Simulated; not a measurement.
## SnO2: Gd on a Sn site

Computed with a plane-wave PAW code (scalar-relativistic, PAW set soft_2): PBE, collinear spin, 420 eV cutoff, k-mesh 3×3×3.

The relaxed host crystal (Kohn–Sham gap 0.68 eV over the whole zone):

```xyz
6
Lattice="4.8272 0.0000 0.0000 0.0000 4.8272 0.0000 0.0000 0.0000 3.2382" Properties=species:S:1:pos:R:3 pbc="T T T"
Sn    2.4136    2.4136    1.6191
Sn    0.0000    0.0000    0.0000
O     0.9337    3.8935    1.6191
O     3.8935    0.9337    1.6191
O     1.4799    1.4799    0.0000
O     3.3473    3.3473    0.0000
```

Supercell of 24 atoms, rows of the matrix [[1,-1,0],[1,1,0],[-1,0,2]] times the cell vectors; Gd on a Sn site at (0.500, 0.500, 0.500) in fractions of the cell above. Atoms are relaxed at the host's cell; charged cells sit in a uniform background. The cell loses 1 of its 8 Sn, so this is a heavily doped crystal.

Distances from the Gd atom (Å), by shell of the perfect crystal:

```csv
shell,perfect crystal,charge 0,charge -1
6 O,2.09,2.21 (2.16 to 2.24),2.22 (2.17 to 2.25)
```

| charge | moment of the cell (μB) | moment on Gd (μB) | 4f electrons on Gd | gap of the cell on the mesh (eV) | carriers |
| --- | --- | --- | --- | --- | --- |
| 0 | 6.21 | 6.59 | 7.1 | 0.00 | in a band of the host or near its edge |
| -1 | 7.00 | 6.72 | 7.2 | 0.82 | none in the bands |

On this mesh the host's own supercell has a gap of 0.68 eV.

Q: What do these numbers say about the valence and the carriers?

A: The moment on Gd matches Gd3+ (4f7) at charge -1. At charge 0 a carrier lies in a band of the host or at its edge (levels aligned by the semicore states), so it isn't shown to be bound to the defect (semilocal functionals spread carriers too far and can miss a bound one), and no level is taken from that state.

No formation energy is given, since the neutral cell holds a carrier in a band.

Relaxed cell at charge -1:

```
SnO2 Gd_Sn charge -1
1.0
     4.8272   -4.8272    0.0000
     4.8272    4.8272    0.0000
    -4.8272    0.0000    6.4763
Gd Sn O
1 7 16
Direct
  0.1250 0.6250 0.2500
  0.3769 0.8769 0.7538
  0.6250 0.1250 0.2500
  0.8731 0.3731 0.7462
  0.9967 0.9967 0.9933
  0.2533 0.2533 0.5067
  0.5008 0.5008 0.0017
  0.7492 0.7492 0.4983
  0.8079 0.6250 0.2500
  0.0673 0.8719 0.7439
  0.3168 0.1250 0.2500
  0.5734 0.3781 0.7561
  0.4421 0.6250 0.2500
  0.6766 0.8719 0.7439
  0.9332 0.1250 0.2500
  0.1827 0.3781 0.7561
  0.9887 0.2846 0.9773
  0.2613 0.5573 0.5227
  0.5015 0.8091 0.0030
  0.7485 0.0561 0.4970
  0.9887 0.6927 0.9773
  0.2613 0.9654 0.5227
  0.5015 0.1939 0.0030
  0.7485 0.4409 0.4970
```

Caveats: Gd without a U keeps its half-filled shell, but its 4f levels lie too near the Fermi level; open f or d shells may hold a state above the lowest; semilocal functionals make gaps too small, which shifts levels too; small supercell, so energies and levels can be off by tenths of an eV; the atoms kept the symmetry of the start, so a distorted state could lie lower.

Run times: 6 of the runs behind this took 1.4 to 24 s of wall time each (median 9.6 s), on 8 threads of Intel Xeon 6975P-C (Granite Rapids). Among them: PBE single point (24 atoms), 1.6 s; PBE cell relaxation (6 atoms), 5 s; PBE phonon run, 14 s; PBE relaxation (2 runs, 24 atoms), 20 to 24 s each. Launch command: `dft run input.yaml --threads 8 --pin off --max-ram 16384MiB --backend cpu --events-out ev --progress --plain --runs-dir out`. This isn't a like-for-like benchmark. The machines were shared, and the program was a development build.
